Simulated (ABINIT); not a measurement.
# LaAg (Pm-3m) in ABINIT: further runs

The runs below take LaAg through optical spectrum, elastic constants, with LDA, PBEsol.

All numbers are computed with ABINIT 10.8.3 (patched build); they aren't measurements. Logs are shortened: lines on timing, memory, paths and dates and some standing lists are left out, and cuts for length are marked. The log counts tension as positive stress, the text compression.

## 1. The crystal as given

It takes space group Pm-3m (No. 221, cubic). Conventional cell: a = 3.760 Å, b = 3.760 Å, c = 3.760 Å, α = 90.00°, β = 90.00°, γ = 90.00°. La (site symmetry m-3m) has 8 Ag at 3.26 Å as nearest neighbours. Around Ag (site symmetry m-3m) lie 8 La at 3.26 Å.

## 2. Optical spectrum, LDA

run.abi reads:

```
# Datasets
ndtset 3

# Pseudopotentials
pp_dirpath "./"
pseudos "La_sc.hgh, Ag_sc.hgh"

# Structure
acell 3*1.0
rprim
     7.1053702286     0.0000000000     0.0000000000
     0.0000000000     7.1053702286     0.0000000000
     0.0000000000     0.0000000000     7.1053702286
ntypat 2
znucl 57 47
natom 2
typat 1 2
xred
            1/2            1/2            1/2
            0.0            0.0            0.0

# Plane-wave basis
ecut 38.0

# k points
ngkpt 12 12 12
nshiftk 1
shiftk 0.5 0.5 0.5
istwfk *1

# Exchange and correlation
ixc 7

# Bands and occupations
occopt 7
tsmear 0.136 eV

# SCF cycle
nstep 80

# Output
iomode 3
prteig 0
prtebands 0

# Dataset 1: ground state
nband1 18
tolvrs1 1.0e-12
prtden1 1
prtwf1 0
kptopt1 1

# Dataset 2: empty bands at fixed density
iscf2 -3
getden2 1
nband2 23
nbdbuf2 4
tolwfr2 1.0e-12
nstep2 120
prtden2 0
kptopt2 1

# Dataset 3: wave functions and velocity matrix elements in the full zone
optdriver3 8
wfk_task3 "wfk_optics_fullbz"
getwfk3 2
nband3 19
kptopt3 1
prtevk3 1
inclvkb3 2
```

optic.abi reads:

```
&FILES
 ddkfile_1 = 'runo_DS3_1_EVK.nc',
 ddkfile_2 = 'runo_DS3_2_EVK.nc',
 ddkfile_3 = 'runo_DS3_3_EVK.nc',
 wfkfile = 'runo_DS3_WFK.nc'
/
&PARAMETERS
 broadening = 0.005512,
 domega = 0.002,
 maxomega = 0.8,
 scissor = 0.000000,
 tolerance = 0.002
/
&COMPUTATIONS
 num_lin_comp = 1,
 lin_comp = 11,
 num_nonlin_comp = 0
/
```

Potentials or basis: HGH LDA semicore.

Run with:

```console
abinit run.abi > log 2>&1
optic optic.abi > optic.log 2>&1
```

run.abo:

```text
.Version 10.8.3 of ABINIT
 DATASET    1 : space group Pm -3 m (#221); Bravais cP (primitive cubic)
================================================================================
 Values of the parameters that define the memory need for DATASET  1.
     intxc =       0    ionmov =       0      iscf =       7    lmnmax =       7
     lnmax =       7     mgfft =      40  mpssoang =       4    mqgrid =    3001
     natom =       2  nloc_mem =       1    nspden =       1   nspinor =       1
    nsppol =       1      nsym =      48    n1xccc =       0    ntypat =       2
    occopt =       7   xclevel =       1
       mpw =        4029          nfft =       64000          nkpt =          56
================================================================================
================================================================================
[... 13 lines left out ...]
 DATASET    3 : space group Pm -3 m (#221); Bravais cP (primitive cubic)
================================================================================
 Values of the parameters that define the memory need for DATASET  3.
     intxc =       0    ionmov =       0      iscf =       7    lmnmax =       7
     lnmax =       7     mgfft =      40  mpssoang =       4    mqgrid =    3001
     natom =       2  nloc_mem =       1    nspden =       1   nspinor =       1
    nsppol =       1      nsym =      48    n1xccc =       0    ntypat =       2
    occopt =       7   xclevel =       1
       mpw =        4029          nfft =       64000          nkpt =          56
================================================================================
================================================================================

--------------------------------------------------------------------------------
------------- Echo of variables that govern the present computation ------------
--------------------------------------------------------------------------------
 -outvars: echo values of preprocessed input variables --------
            acell      1.0000000000E+00  1.0000000000E+00  1.0000000000E+00 Bohr
              amu      1.38905500E+02  1.07868200E+02
             ecut      3.80000000E+01 Hartree
           getden1          0
           getden2          1
           getden3          0
           getwfk1          0
           getwfk2          0
           getwfk3          2
             iscf1          7
             iscf2         -3
             iscf3          7
              ixc           7
           jdtset        1    2    3
                       outvar_i_n : Printing only first  50 k-points.
         kptrlatt       12    0    0      0   12    0      0    0   12
          kptrlen      8.52644427E+01
            natom           2
            nband1         18
            nband2         23
            nband3         19
           nbdbuf1          0
           nbdbuf2          4
           nbdbuf3          0
           ndtset           3
            ngfft          40      40      40
             nkpt          56
            nstep1         80
            nstep2        120
            nstep3         80
             nsym          48
           ntypat           2
                       prtocc : prtvol=0, do not print more k-points.
                       prtocc : prtvol=0, do not print more k-points.
                       prtocc : prtvol=0, do not print more k-points.
           occopt           7
        optdriver1          0
        optdriver2          0
        optdriver3          8
           prtden1          1
           prtden2          0
           prtden3          1
        prtebands           0
           prteig           0
           prtevk1          0
           prtevk2          0
           prtevk3          1
            prtwf1          0
            prtwf2          1
            prtwf3          1
            rprim      7.1053702286E+00  0.0000000000E+00  0.0000000000E+00
                       0.0000000000E+00  7.1053702286E+00  0.0000000000E+00
                       0.0000000000E+00  0.0000000000E+00  7.1053702286E+00
           shiftk      5.00000000E-01  5.00000000E-01  5.00000000E-01
          spgroup         221
           tolvrs1     1.00000000E-12
           tolvrs2     0.00000000E+00
           tolvrs3     0.00000000E+00
           tolwfr1     0.00000000E+00
           tolwfr2     1.00000000E-12
           tolwfr3     0.00000000E+00
           tsmear      4.99790782E-03 Hartree
            typat      1  2
         wfk_task1          0
         wfk_task2          0
[... 243 lines left out ...]

--- !BeginCycle
iteration_state: {dtset: 2, }
solver: {iscf: -3, nstep: 120, nline: 4, wfoptalg: 0, }
tolerances: {tolwfr: 1.00E-12, }
...

     iter   Etot(hartree)      deltaE(h)  residm     vres2
 Non-SCF case, kpt    1 (  0.04167  0.04167  0.04167), residuals and eigenvalues=
  5.55E-13  4.88E-13  6.03E-13  4.52E-13  9.74E-13  3.97E-13  3.60E-13  6.18E-13
  3.29E-13  9.42E-13  6.68E-13  2.93E-13  9.08E-13  8.24E-13  6.27E-13  8.73E-13
  6.89E-13  6.83E-13  8.22E-13  3.51E-11  5.12E-11  1.18E-07  4.44E-06
 -1.0341E+00 -3.9931E-01 -3.9911E-01 -3.9911E-01  1.5432E-02  1.5432E-02
  1.9513E-02  3.8665E-02  3.8665E-02  3.9351E-02  2.1786E-01  2.1786E-01
  3.5511E-01  3.7027E-01  3.7027E-01  4.0741E-01  4.0741E-01  4.1974E-01
  4.6216E-01  4.6216E-01  4.6501E-01  4.9543E-01  5.6452E-01
 prteigrs : prtvol=0 or 1, do not print more k-points.

--- !ResultsGS
iteration_state: {dtset: 2, }
comment   : Summary of ground state results
lattice_vectors:
- [  7.1053702,   0.0000000,   0.0000000, ]
- [  0.0000000,   7.1053702,   0.0000000, ]
- [  0.0000000,   0.0000000,   7.1053702, ]
lattice_lengths: [   7.10537,    7.10537,    7.10537, ]
lattice_angles: [ 90.000,  90.000,  90.000, ] # degrees, (23, 13, 12)
lattice_volume:   3.5872375E+02
convergence: {deltae:  0.000E+00, res2:  0.000E+00, residm:  9.976E-13, diffor:  0.000E+00, }
etotal    :  -6.87577554E+01
entropy   :   0.00000000E+00
fermie    :   2.13260093E-01
cartesian_stress_tensor: null
pressure_GPa: null
xred      :
- [  5.0000E-01,   5.0000E-01,   5.0000E-01, La]
- [  0.0000E+00,   0.0000E+00,   0.0000E+00, Ag]
cartesian_forces: null
force_length_stats: {min: null, max: null, mean: null, }
...

 Integrated electronic density in atomic spheres:
 ------------------------------------------------
 Atom  Sphere_radius  Integrated_density
    1        2.00000          6.03239816
    2        2.00000          8.43302532
================================================================================

 ----iterations are completed or convergence reached----

 Mean square residual over all n,k,spin=   73.437E-14; max=  99.764E-14
 reduced coordinates (array xred) for    2 atoms
       0.500000000000      0.500000000000      0.500000000000
       0.000000000000      0.000000000000      0.000000000000

 cartesian coordinates (angstrom) at end:
    1      1.87999999872647     1.87999999872647     1.87999999872647
    2      0.00000000000000     0.00000000000000     0.00000000000000
 length scales=  1.000000000000  1.000000000000  1.000000000000 bohr
              =  0.529177210544  0.529177210544  0.529177210544 angstroms
 Eigenvalues (hartree) for nkpt=  56  k points:
 kpt#   1, nband= 23, wtk=  0.00463, kpt=  0.0417  0.0417  0.0417 (reduced coord)
  -1.03406   -0.39931   -0.39911   -0.39911    0.01543    0.01543    0.01951    0.03867
   0.03867    0.03935    0.21786    0.21786    0.35511    0.37027    0.37027    0.40741
   0.40741    0.41974    0.46216    0.46216    0.46501    0.49543    0.56452
      occupation numbers for kpt#   1
   2.00000    2.00000    2.00000    2.00000    2.00000    2.00000    2.00000    2.00000
   2.00000    2.00000    0.19283    0.19283    0.00000    0.00000    0.00000    0.00000
   0.00000    0.00000    0.00000    0.00000    0.00000    0.00000    0.00000
 prteigrs : prtvol=0 or 1, do not print more k-points.

--- !EnergyTerms
iteration_state     : {dtset: 2, }
comment             : Components of total free energy in Hartree
kinetic             :  4.00947624116759E+01
hartree             :  1.13456195931246E+01
xc                  : -1.00061434389421E+01
Ewald energy        : -6.19738638836994E+01
psp_core            :  5.06265752375281E+00
local_psp           : -3.97625244345527E+01
non_local_psp       : -1.35173747428296E+01
internal            : -6.87568669714705E+01
'-kT*entropy'       : -8.88315326733936E-04
total_energy        : -6.87577552867972E+01
...

--- !EnergyTermsDC
iteration_state     : {dtset: 2, }
comment             : '"Double-counting" decomposition of free energy'
band_energy         : -3.59259515109745E+00
Ewald energy        : -6.19738638836994E+01
psp_core            :  5.06265752375281E+00
xc_dc               : -8.25306559076726E+00
internal            : -6.87568671018113E+01
'-kT*entropy'       : -8.88315326733936E-04
total_energy_dc     : -6.87577554171380E+01
...

================================================================================
== DATASET  3 ==================================================================

--- !DatasetInfo
iteration_state: {dtset: 3, }
dimensions: {natom: 2, nkpt: 56, mband: 19, nsppol: 1, nspinor: 1, nspden: 1, mpw: 4029, }
cutoff_energies: {ecut:  38.0, pawecutdg:  -1.0, }
electrons: {nelect:   2.20000000E+01, charge:   0.00000000E+00, occopt:   7.00000000E+00, tsmear:   4.99790782E-03, }
meta: {optdriver: 8, wfk_task: 7, }
...

 mkfilename : getwfk/=0, take file _WFK from output of DATASET   2.

 Exchange-correlation functional for the present dataset will be:
  LDA: Perdew-Wang 92 LSD fit to Ceperley-Alder data - ixc=7
  J.P.Perdew and Y.Wang, PRB 45, 13244 (1992)

--------------------------------------------------------------------------------

 Computation of velocity matrix elements (DDK)

 Parameters extracted from the Abinit header:
    ecut:     38.0
    nkpt:    1728
    mband:   23
    nsppol:  1
    nspinor: 1
    useylm:  0
    inclvkb: 2
    bmin: 1, bmax: 23
    Computing diagonal and off-diagonal matrix elements
    Between band index bmin: 1, bmax: 23

== END DATASET(S) ==============================================================
================================================================================

 -outvars: echo values of variables after computation  --------
            acell      1.0000000000E+00  1.0000000000E+00  1.0000000000E+00 Bohr
           etotal1    -6.8757755417E+01
           etotal2    -6.8757755417E+01
           etotal3     0.0000000000E+00
            fcart1    -0.0000000000E+00 -0.0000000000E+00 -0.0000000000E+00
                      -0.0000000000E+00 -0.0000000000E+00 -0.0000000000E+00
            fcart3     0.0000000000E+00  0.0000000000E+00  0.0000000000E+00
                       0.0000000000E+00  0.0000000000E+00  0.0000000000E+00
            rprim      7.1053702286E+00  0.0000000000E+00  0.0000000000E+00
                       0.0000000000E+00  7.1053702286E+00  0.0000000000E+00
                       0.0000000000E+00  0.0000000000E+00  7.1053702286E+00
           strten1     1.0305871350E-04  1.0305871350E-04  1.0305871350E-04
                       0.0000000000E+00  0.0000000000E+00  0.0000000000E+00
           strten3     0.0000000000E+00  0.0000000000E+00  0.0000000000E+00
                       0.0000000000E+00  0.0000000000E+00  0.0000000000E+00
           xangst      1.8799999987E+00  1.8799999987E+00  1.8799999987E+00
                       0.0000000000E+00  0.0000000000E+00  0.0000000000E+00
             xred      5.0000000000E-01  5.0000000000E-01  5.0000000000E-01
                       0.0000000000E+00  0.0000000000E+00  0.0000000000E+00
 Calculation completed.
```

Wall time 17 min (1 thread of Arm Neoverse V1, shared host); peak memory 2.6 GiB.

What came out:

```yaml
Free_energy: -1870.9938 eV
```

Dielectric function (mean over the directions given):
| energy (eV) | real part | imaginary part |
| --- | --- | --- |
| 0.33 | 29.73 | 26.42 |
| 1.31 | 8.73 | 14.49 |
| 2.29 | 2.85 | 9.38 |
| 3.37 | 3.21 | 9.08 |
| 4.35 | -1.86 | 6.21 |
| 5.44 | -1.71 | 7.00 |
| 6.42 | -2.21 | 3.77 |
| 7.51 | -1.77 | 2.08 |
| 8.49 | -1.17 | 1.47 |
| 9.58 | -0.66 | 0.71 |
| 10.56 | 0.07 | 0.56 |
| 11.65 | 0.18 | 0.83 |
| 12.63 | 0.10 | 0.36 |
| 13.71 | 0.60 | 0.09 |
| 14.69 | 1.00 | 0.06 |
| 15.78 | 1.59 | 0.12 |
| 16.76 | 2.40 | 1.66 |
| 17.85 | 1.40 | 1.67 |
| 18.83 | 0.18 | 1.87 |
| 19.92 | 0.27 | 1.76 |

Caveat: the cutoff is too short for stress, so the log's stress isn't used; the intraband (Drude) term is left out; spectra need much finer meshes, so this one isn't converged; independent-particle spectra lack excitons; HGH potentials are hard and often keep d shells in the core, so these values are rough.

(Part 1 of 3 ends here.)
